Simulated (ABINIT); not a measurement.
# HgSe (Fm-3m) in ABINIT: notebook

The runs below take HgSe through single point, with revPBE, PW91, WC.

All numbers are computed with ABINIT 10.8.3 (patched build); they aren't measurements. Logs are shortened: lines on timing, memory, paths and dates and some standing lists are left out, and cuts for length are marked. The log counts tension as positive stress, the text compression.

### 1 The crystal as given

The structure is cubic, space group Fm-3m (No. 225). Conventional cell: a = 5.809 Å, b = 5.809 Å, c = 5.809 Å, α = 90.00°, β = 90.00°, γ = 90.00°. Around Hg (site symmetry m-3m) lie 6 Se at 2.90 Å. Se (site symmetry m-3m) has 6 Hg at 2.90 Å as nearest neighbours.

Measurements of this composition are mostly on another form, of space group No. 216.

### 2 Single point, revPBE

run.abi reads:

```
# Pseudopotentials
pp_dirpath "./"
pseudos "Hg.GGA_PBE-JTH.xml, Se.GGA_PBE-JTH.xml"

# Structure
acell 3*1.0
rprim
     0.0000000000     5.4889211783     5.4889211783
     5.4889211783     0.0000000000     5.4889211783
     5.4889211783     5.4889211783     0.0000000000
ntypat 2
znucl 80 34
natom 2
typat 1 2
xred
     0.0000000000     0.0000000000     0.0000000000
     0.5000000000     0.5000000000     0.5000000000

# Plane-wave basis
ecut 23.0
pawecutdg 45.0
pawxcdev 0

# k points
kptopt 1
ngkpt 8 8 8
nshiftk 1
shiftk 0.0 0.0 0.0

# Exchange and correlation
ixc 14

# Bands and occupations
nband 13
occopt 3
tsmear 0.05 eV

# SCF cycle
nstep 100
tolvrs 1.0e-9

# Output
iomode 3
prtwf 0
prtden 0
prteig 0
prtebands 0
enunit 1
```

Potentials or basis: JTH PAW PBE v2.0.

On the command line:

```bash
> abinit run.abi > log 2>&1
```

run.abo:

```text
.Version 10.8.3 of ABINIT
 Symmetries : space group Fm -3 m (#225); Bravais cF (face-center cubic)
================================================================================
 Values of the parameters that define the memory need of the present run
     intxc =       0    ionmov =       0      iscf =      17    lmnmax =      18
     lnmax =       6     mgfft =      36  mpssoang =       3    mqgrid =    3001
     natom =       2  nloc_mem =       2    nspden =       1   nspinor =       1
    nsppol =       1      nsym =      48    n1xccc =       1    ntypat =       2
    occopt =       3   xclevel =       2
       mpw =        1762          nfft =       46656          nkpt =          29
 PAW method is used; the additional fine FFT grid is defined by:
   mgfftf=        48    nfftf =    110592
================================================================================
================================================================================

--------------------------------------------------------------------------------
------------- Echo of variables that govern the present computation ------------
--------------------------------------------------------------------------------
 -outvars: echo values of preprocessed input variables --------
            acell      1.0000000000E+00  1.0000000000E+00  1.0000000000E+00 Bohr
              amu      2.00590000E+02  7.89600000E+01
             ecut      2.30000000E+01 Hartree
           enunit           1
              ixc          14
         kptrlatt        8    0    0      0    8    0      0    0    8
          kptrlen      6.21000542E+01
            natom           2
            nband          13
            ngfft          36      36      36
          ngfftdg          48      48      48
             nkpt          29
            nstep         100
             nsym          48
           ntypat           2
           occopt           3
        pawecutdg      4.50000000E+01 Hartree
         pawxcdev           0
           prtden           0
        prtebands           0
           prteig           0
            prtwf           0
            rprim      0.0000000000E+00  5.4889211783E+00  5.4889211783E+00
                       5.4889211783E+00  0.0000000000E+00  5.4889211783E+00
                       5.4889211783E+00  5.4889211783E+00  0.0000000000E+00
          spgroup         225
           tolvrs      1.00000000E-09
           tsmear      1.83746611E-03 Hartree
            typat      1  2
           useylm           1
           xangst      0.0000000000E+00  0.0000000000E+00  0.0000000000E+00
                       2.9046119980E+00  2.9046119980E+00  2.9046119980E+00
            xcart      0.0000000000E+00  0.0000000000E+00  0.0000000000E+00
                       5.4889211783E+00  5.4889211783E+00  5.4889211783E+00
             xred      0.0000000000E+00  0.0000000000E+00  0.0000000000E+00
                       5.0000000000E-01  5.0000000000E-01  5.0000000000E-01
            znucl       80.00000   34.00000

================================================================================

 chkinp: Checking input parameters for consistency.
[... 132 lines left out ...]
    1       0.000000000000      0.000000000000      0.000000000000
    2       0.000000000000      0.000000000000      0.000000000000

 cartesian coordinates (angstrom) at end:
    1      0.00000000000000     0.00000000000000     0.00000000000000
    2      2.90461199802868     2.90461199802868     2.90461199802868

 cartesian forces (hartree/bohr) at end:
    1     -0.00000000000000    -0.00000000000000    -0.00000000000000
    2     -0.00000000000000    -0.00000000000000    -0.00000000000000
 frms,max,avg= 0.0000000E+00 0.0000000E+00   0.000E+00  0.000E+00  0.000E+00 h/b

 cartesian forces (eV/Angstrom) at end:
    1     -0.00000000000000    -0.00000000000000    -0.00000000000000
    2     -0.00000000000000    -0.00000000000000    -0.00000000000000
 frms,max,avg= 0.0000000E+00 0.0000000E+00   0.000E+00  0.000E+00  0.000E+00 e/A
 length scales=  1.000000000000  1.000000000000  1.000000000000 bohr
              =  0.529177210544  0.529177210544  0.529177210544 angstroms
 Fermi (or HOMO) energy (eV) =   2.21907   Average Vxc (eV)=  -9.81779
 Eigenvalues (   eV  ) for nkpt=  29  k points:
 kpt#   1, nband= 13, wtk=  0.00195, kpt=  0.0000  0.0000  0.0000 (reduced coord)
 -11.07023   -4.16852   -4.16852   -4.14931   -4.14931   -4.14931    0.80969    1.19195
   1.19195    1.19195   11.38751   11.38757   11.38758
 prteigrs : prtvol=0 or 1, do not print more k-points.

--- !EnergyTerms
iteration_state     : {dtset: 1, }
comment             : Components of total free energy in Hartree
kinetic             :  1.38967517556733E+01
hartree             :  9.48934193414681E+00
xc                  : -9.53001104667630E+00
Ewald energy        : -4.47354168903695E+01
psp_core            :  4.02551073773036E+00
local_psp           : -2.83982227125659E+01
PAW spherical_terms :  3.53314137550916E+00
internal            : -5.17189048465521E+01
'-kT*entropy'       : -4.04430054718683E-04
total_energy        : -5.17193092766068E+01
total_energy_eV     : -1.40735410110110E+03
...

--- !EnergyTermsDC
iteration_state     : {dtset: 1, }
comment             : '"Double-counting" decomposition of free energy'
band_energy         : -2.34937850857395E+00
Ewald energy        : -4.47354168903695E+01
psp_core            :  4.02551073773036E+00
xc_dc               : -1.15574426715880E+01
PAW spherical_terms :  2.89784028033023E+00
internal            : -5.17188870524709E+01
'-kT*entropy'       : -4.04430054718683E-04
total_energy_dc     : -5.17192914825256E+01
total_energy_dc_eV  : -1.40735361689948E+03
...

--- !EnergyTermsWithPAWCore
iteration_state     : {dtset: 1, }
comment             : 'Components of total free energy, including PAW core contributions'
Total energy        : -2.20533556624063E+04
Total energy DC     : -2.20533556446123E+04
Total energy (eV)   : -6.00102378949731E+05
Total energy DC (eV): -6.00102378465529E+05
...

 Cartesian components of stress tensor (hartree/bohr^3)
  sigma(1 1)= -4.24321029E-05  sigma(3 2)=  0.00000000E+00
  sigma(2 2)= -4.24321029E-05  sigma(3 1)=  0.00000000E+00
  sigma(3 3)= -4.24321029E-05  sigma(2 1)=  0.00000000E+00

-Cartesian components of stress tensor (GPa)         [Pressure=  1.2484E+00 GPa]
- sigma(1 1)= -1.24839557E+00  sigma(3 2)=  0.00000000E+00
- sigma(2 2)= -1.24839557E+00  sigma(3 1)=  0.00000000E+00
- sigma(3 3)= -1.24839557E+00  sigma(2 1)=  0.00000000E+00

== END DATASET(S) ==============================================================
================================================================================

 -outvars: echo values of variables after computation  --------
            acell      1.0000000000E+00  1.0000000000E+00  1.0000000000E+00 Bohr
           etotal     -5.1719291483E+01
            fcart     -0.0000000000E+00 -0.0000000000E+00 -0.0000000000E+00
                      -0.0000000000E+00 -0.0000000000E+00 -0.0000000000E+00
            rprim      0.0000000000E+00  5.4889211783E+00  5.4889211783E+00
                       5.4889211783E+00  0.0000000000E+00  5.4889211783E+00
                       5.4889211783E+00  5.4889211783E+00  0.0000000000E+00
           strten     -4.2432102881E-05 -4.2432102881E-05 -4.2432102881E-05
                       0.0000000000E+00  0.0000000000E+00  0.0000000000E+00
           xangst      0.0000000000E+00  0.0000000000E+00  0.0000000000E+00
                       2.9046119980E+00  2.9046119980E+00  2.9046119980E+00
             xred      0.0000000000E+00  0.0000000000E+00  0.0000000000E+00
                       5.0000000000E-01  5.0000000000E-01  5.0000000000E-01
 Calculation completed.
```

Run time: 61 s. Hardware: 1 thread of Arm Neoverse N1, shared host; peak memory 0.13 GiB.

Results:

```yaml
Free_energy: -1407.3536 eV
Pressure: 1.2 GPa
Band_gap_on_the_k_mesh: none (metal or under the smearing width)
Valence_electrons_inside_the_program's_atomic_spheres: Hg 9.88; Se 3.82
```

Levels at points of the mesh, in eV from the Fermi level:
```
           k point  band 6  band 7  band 8  band 9  band 10  band 11  band 12  band 13
(0.00, 0.00, 0.00)   -6.37   -1.41   -1.03   -1.03    -1.03     9.17     9.17     9.17
(0.50, 0.00, 0.00)   -6.13   -5.10    0.10    0.10     2.88     4.27     5.13     5.13
(0.50, 0.50, 0.00)   -5.61   -4.19   -2.33   -2.33    -2.14     6.18     9.19     9.96
```

Caveat: the PAW data sets were made with another functional, which shifts forces and pressure a little. Spin-orbit coupling is left out, which matters for the levels of Hg.

### 3 Single point, PW91

run.abi: that of step 2 with these lines changed.

```diff
@@ -30,3 +30,3 @@
 # Exchange and correlation
-ixc 14
+ixc -109134
```

Potentials or basis: JTH PAW PBE v2.0.

On the command line:

```bash
> abinit run.abi > log 2>&1
```

Run time: 95 s. Hardware: 1 thread of Arm Neoverse N1, shared host; peak memory 0.13 GiB.

The run converged. Its results:

| Property | Result |
| --- | --- |
| Free energy | -1411.5908 eV |
| Pressure | -0.5 GPa |
| Band gap on the k mesh | none (metal or under the smearing width) |
| Valence electrons inside the program's atomic spheres | Hg 9.89; Se 3.82 |

Levels at points of the mesh, in eV from the Fermi level:
| k point | band 5 | band 6 | band 7 | band 8 | band 9 | band 10 | band 11 | band 12 | band 13 |
| --- | --- | --- | --- | --- | --- | --- | --- | --- | --- |
| (0.00, 0.00, 0.00) | -6.36 | -6.36 | -1.51 | -1.02 | -1.02 | -1.02 | 9.18 | 9.18 | 9.18 |
| (0.50, 0.00, 0.00) | -6.12 | -6.12 | -5.11 | 0.10 | 0.10 | 2.81 | 4.22 | 5.10 | 5.10 |
| (0.50, 0.50, 0.00) | -6.04 | -5.62 | -4.20 | -2.33 | -2.33 | -2.20 | 6.15 | 9.10 | 9.88 |

Caveat: the PAW data sets were made with another functional, which shifts forces and pressure a little.

### 4 Single point, WC

run.abi: that of step 3 with these lines changed.

```diff
@@ -30,3 +30,3 @@
 # Exchange and correlation
-ixc -109134
+ixc 23
```

On the command line:

```bash
> abinit run.abi > log 2>&1
```

It took 79 s on 1 thread of Arm Neoverse N1, shared host; peak memory 0.13 GiB.

Results (log left out):

| Quantity | Value |
| --- | --- |
| Free energy | -1411.2521 eV |
| Pressure | -4.0 GPa |
| Band gap on the k mesh | none (metal or under the smearing width) |
| Valence electrons inside the program's atomic spheres | Hg 9.88; Se 3.80 |

Levels at points of the mesh, in eV from the Fermi level:
| k point | band 7 | band 8 | band 9 | band 10 | band 11 | band 12 |
| --- | --- | --- | --- | --- | --- | --- |
| (0.00, 0.00, 0.00) | -1.58 | -1.02 | -1.02 | -1.02 | 9.09 | 9.09 |
| (0.50, 0.00, 0.00) | -5.12 | 0.11 | 0.11 | 2.66 | 4.21 | 5.02 |
| (0.50, 0.50, 0.00) | -4.27 | -2.35 | -2.35 | -2.26 | 5.99 | 8.99 |

Caveat: the PAW data sets were made with another functional, which shifts forces and pressure a little.

### 5 The runs side by side

| level | gap on the mesh (eV) | pressure (GPa) |
| --- | --- | --- |
| revPBE | none | 1.2 |
| PW91 | none | -0.5 |
| WC | none | -4.0 |

Alike in all rows: task single point; potentials or basis JTH PAW PBE v2.0; no spin polarisation; cell as given; k mesh 8 × 8 × 8; cutoff (eV) 626; smearing fermi-dirac 0.05 eV.

Every run on the cell as given and a fine mesh finds a metal. The pressure there spans -4.0 GPa (WC) to 1.2 GPa (revPBE); a positive pressure means that this level wants a larger cell, a negative one a smaller.

Caveats: the PAW data sets were made with another functional, which shifts forces and pressure a little.

Absolute energies hang on the potentials; compare differences alone.
